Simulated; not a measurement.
# ReB2 (P6_3/mmc): a series of runs, part 3 of 3

Earlier steps stand in the parts before.

### Step 5. Relaxation of cell and atoms, r2SCAN+U

input.yaml

```yaml
crystal:
  lattice:
    - [2.9, 0.0, 0.0]
    - [-1.45, 2.511473671, 0.0]
    - [0.0, 0.0, 7.478]
  atoms:
    - { symbol: Re, position: [0.6666666667, 0.3333333333, 0.75] }
    - { symbol: Re, position: [0.3333333333, 0.6666666667, 0.25] }
    - { symbol: B, position: [0.6666666667, 0.3333333333, 0.452] }
    - { symbol: B, position: [0.3333333333, 0.6666666667, 0.952] }
    - { symbol: B, position: [0.6666666667, 0.3333333333, 0.048] }
    - { symbol: B, position: [0.3333333333, 0.6666666667, 0.548] }
hamiltonian:
  xc: r2scan
  pseudopotentials: { kind: paw }
  hubbard: { sites: [{ species: Re, l: d, u_eff: 6.0 }] }
kpoints:
  mp_grid: { grid: [11, 11, 4] }
scf:
  occupations: { method: fermi_dirac, width: 0.05 }
output:
  forces: true
  stress: true
  eigenvalues: true
relax:
  f_tol: 0.01
  max_steps: 40
  cell: { stress_tol: 0.05 }
```

Started as:

```sh
> dft run input.yaml --threads 2 --pin off --max-ram 5632MiB --backend cpu --events-out ev --progress --plain --runs-dir out
```

It took 27 s on 2 threads of Arm Neoverse V2, shared host; peak memory 0.61 GiB.

The run converged. Its results:

* Free energy: -22376.0999 eV
* Relaxed volume: 9.05 Å³/atom
* Relaxed cell: a = 2.898 Å, b = 2.898 Å, c = 7.466 Å, α = 90.00°, β = 90.00°, γ = 120.00°
* Space group after relaxing (to 0.05 Å): P6_3/mmc (No. 194)
* Energy gained by relaxing: 0.9 meV/atom
* Ionic steps: 6
* Pressure after relaxing: 0.0 GPa
* Band gap on the k mesh: none (metal or under the smearing width)

The path:
| step | energy change (eV) | largest force (eV/Å) | volume (Å³) |
| --- | --- | --- | --- |
| 1 | 0.0000 | 0.2461 | 54.46 |
| 2 | -0.0048 | 0.0848 | 54.19 |
| 3 | -0.0051 | 0.0241 | 54.41 |
| 4 | -0.0054 | 0.0001 | 54.34 |
| 5 | -0.0057 | 0.0020 | 54.31 |
| 6 | -0.0056 | 0.0019 | 54.31 |

Final structure:
```yaml
crystal:
  lattice:
    - [2.89835, 0.00000, 0.00000]
    - [-1.44917, 2.51004, 0.00000]
    - [0.00000, 0.00000, 7.46557]
  atoms:
    - { symbol: Re, position: [0.66667, 0.33333, 0.75000] }
    - { symbol: Re, position: [0.33333, 0.66667, 0.25000] }
    - { symbol: B, position: [0.66667, 0.33333, 0.45064] }
    - { symbol: B, position: [0.33333, 0.66667, 0.95064] }
    - { symbol: B, position: [0.66667, 0.33333, 0.04936] }
    - { symbol: B, position: [0.33333, 0.66667, 0.54936] }
```

Levels at points of the mesh, in eV from the Fermi level:
| k point | band 18 | band 19 | band 20 | band 21 | band 22 | band 23 | band 24 | band 25 |
| --- | --- | --- | --- | --- | --- | --- | --- | --- |
| (0.00, 0.00, 0.00) | -2.34 | -2.25 | -2.25 | -0.02 | -0.02 | 2.88 | 2.88 | 4.36 |
| (0.00, 0.00, -0.50) | -2.69 | -1.11 | -1.11 | -1.11 | -1.11 | 4.20 | 4.20 | 4.20 |

Eigenvalues of the final occupation matrices:
```tsv
site	spin	trace	eigenvalues
site 1	1	2.95	0.51 0.59 0.59 0.63 0.63
site 2	1	2.95	0.51 0.59 0.59 0.63 0.63
```

Caveat: the plane-wave basis is chosen anew once the cell has moved, so the energies of steps on either side of that aren't comparable; U without spin polarisation on a metal has little footing; the PAW data sets come from PBE, with cores solved anew for the run's functional, which leaves a small shift of forces and pressure; the U is typed as a test and isn't derived for this compound. Spin-orbit coupling is left out, which matters for the levels of Re.

### Step 6. Relaxation of cell and atoms, r2SCAN+U

input.yaml, as its differences from that of step 5:

```diff
@@ -15,3 +15,3 @@
   pseudopotentials: { kind: paw }
-  hubbard: { sites: [{ species: Re, l: d, u_eff: 6.0 }] }
+  hubbard: { sites: [{ species: Re, l: d, u_eff: 8.0 }] }
 kpoints:
```

Potentials or basis: built-in PAW.

Started as:

```sh
> dft run input.yaml --threads 2 --pin off --max-ram 5632MiB --backend cpu --events-out ev --progress --plain --runs-dir out
```

Run time: 32 s. Hardware: 2 threads of Arm Neoverse V2, shared host; peak memory 0.61 GiB.

It converged, with:

```yaml
Free_energy: -22371.3160 eV
Relaxed_volume: 9.05 Å³/atom
Relaxed_cell: a = 2.897 Å, b = 2.897 Å, c = 7.472 Å, α = 90.00°, β = 90.00°, γ = 120.00°
Space_group_after_relaxing_to_0.05_Å: P6_3/mmc (No. 194)
Energy_gained_by_relaxing: 2.0 meV/atom
Ionic_steps: 6
Pressure_after_relaxing: 0.0 GPa
Band_gap_on_the_k_mesh: none (metal or under the smearing width)
```

Step by step:
| step | energy change (eV) | largest force (eV/Å) | volume (Å³) |
| --- | --- | --- | --- |
| 1 | 0.0000 | 0.3709 | 54.46 |
| 2 | -0.0097 | 0.1247 | 54.12 |
| 3 | -0.0112 | 0.0176 | 54.40 |
| 4 | -0.0118 | 0.0030 | 54.30 |
| 5 | -0.0118 | 0.0001 | 54.30 |
| 6 | -0.0118 | 0.0001 | 54.30 |

Final structure:
```cif
data_structure
_symmetry_space_group_name_H-M 'P 1'
_symmetry_Int_Tables_number 1
_cell_length_a 2.8968
_cell_length_b 2.8968
_cell_length_c 7.4724
_cell_angle_alpha 90.000
_cell_angle_beta 90.000
_cell_angle_gamma 120.000
_cell_volume 54.30
loop_
_atom_site_label
_atom_site_type_symbol
_atom_site_fract_x
_atom_site_fract_y
_atom_site_fract_z
_atom_site_occupancy
Re1 Re 0.66667 0.33333 0.75000 1
Re2 Re 0.33333 0.66667 0.25000 1
B1 B 0.66667 0.33333 0.44999 1
B2 B 0.33333 0.66667 0.94999 1
B3 B 0.66667 0.33333 0.05001 1
B4 B 0.33333 0.66667 0.55001 1
```

Levels at points of the mesh, in eV from the Fermi level:
| k point | band 19 | band 20 | band 21 | band 22 | band 23 | band 24 |
| --- | --- | --- | --- | --- | --- | --- |
| (0.00, 0.00, 0.00) | -2.31 | -2.31 | -0.18 | -0.18 | 3.00 | 3.00 |
| (0.00, 0.00, -0.50) | -1.18 | -1.18 | -1.18 | -1.18 | 4.24 | 4.24 |

Eigenvalues of the final occupation matrices:
```
  site  spin  trace               eigenvalues
site 1     1   2.96  0.49 0.59 0.59 0.64 0.64
site 2     1   2.96  0.49 0.59 0.59 0.64 0.64
```

Caveat: the plane-wave basis is chosen anew once the cell has moved, so the energies of steps on either side of that aren't comparable; U without spin polarisation on a metal has little footing; the PAW data sets come from PBE, with cores solved anew for the run's functional, which leaves a small shift of forces and pressure; the U is typed as a test and isn't derived for this compound. Spin-orbit coupling is left out, which matters for the levels of Re.

### Step 7. Summary

```tsv
U	gap on the mesh (eV)	pressure (GPa)	relaxed volume (Å³/atom)
Re d U = 3 eV	none	0.0	9.06
Re d U = 4 eV	none	0.0	9.06
Re d U = 5 eV	none	0.0	9.05
Re d U = 6 eV	none	0.0	9.05
Re d U = 8 eV	none	0.0	9.05
```

Alike in all rows: task relaxation of cell and atoms; level r2SCAN+U; potentials or basis built-in PAW; no spin polarisation; cell relaxed; k mesh 11 × 11 × 4; cutoff (eV) 500; smearing fermi-dirac 0.05 eV.

Caveats: the plane-wave basis is chosen anew once the cell has moved, so the energies of steps on either side of that aren't comparable; U without spin polarisation on a metal has little footing; the PAW data sets come from PBE, with cores solved anew for the run's functional, which leaves a small shift of forces and pressure; the U is typed as a test and isn't derived for this compound.

Total energies depend on the potentials used, so only differences within one code and one set of settings carry meaning.
